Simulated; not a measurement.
**CdAu at several levels of theory**

One geometry, relaxed with PBE, and single points on it; plane waves with PAW potentials, scalar-relativistic unless the row names spin-orbit coupling. No spin polarisation. Meshes are on the primitive cell of 2 atoms. Gaps are the least over mesh and band path; pressure is positive in compression. Smearing is Gaussian, 0.10 eV.

```cif
data_structure
_symmetry_space_group_name_H-M 'P 1'
_symmetry_Int_Tables_number 1
_cell_length_a 3.3882
_cell_length_b 3.3882
_cell_length_c 3.3882
_cell_angle_alpha 90.000
_cell_angle_beta 90.000
_cell_angle_gamma 90.000
_cell_volume 38.90
loop_
_atom_site_label
_atom_site_type_symbol
_atom_site_fract_x
_atom_site_fract_y
_atom_site_fract_z
_atom_site_occupancy
Cd1 Cd 0.50000 0.50000 0.50000 1
Au1 Au 0.00000 0.00000 0.00000 1
```

```tsv
level	cutoff (eV)	k mesh	gap (eV)	pressure (GPa)	rough cost with bands (core-min)
PBE	420	12×12×12	0	0.0	0.22
```

Q: What do r2SCAN, PBE with spin-orbit coupling, LDA give on the same cell?

A:
```json
{"level": "r2SCAN", "cutoff (eV)": "500", "k mesh": "12×12×12", "gap (eV)": "0", "pressure (GPa)": "-3.0", "rough cost with bands (core-min)": "0.3"}
{"level": "PBE with spin-orbit coupling", "cutoff (eV)": "420", "k mesh": "12×12×12", "gap (eV)": "0", "pressure (GPa)": "-0.7", "rough cost with bands (core-min)": "0.3"}
{"level": "LDA", "cutoff (eV)": "420", "k mesh": "12×12×12", "gap (eV)": "0", "pressure (GPa)": "-9.8", "rough cost with bands (core-min)": "0.23"}
```

Spin-orbit coupling is left out except in a row that names it, which matters for the bands of heavy elements.

Hardware for the timed runs behind this: one thread of Intel Xeon Platinum 8559C (Emerald Rapids). The hosts were shared with other jobs. The program was a development build.
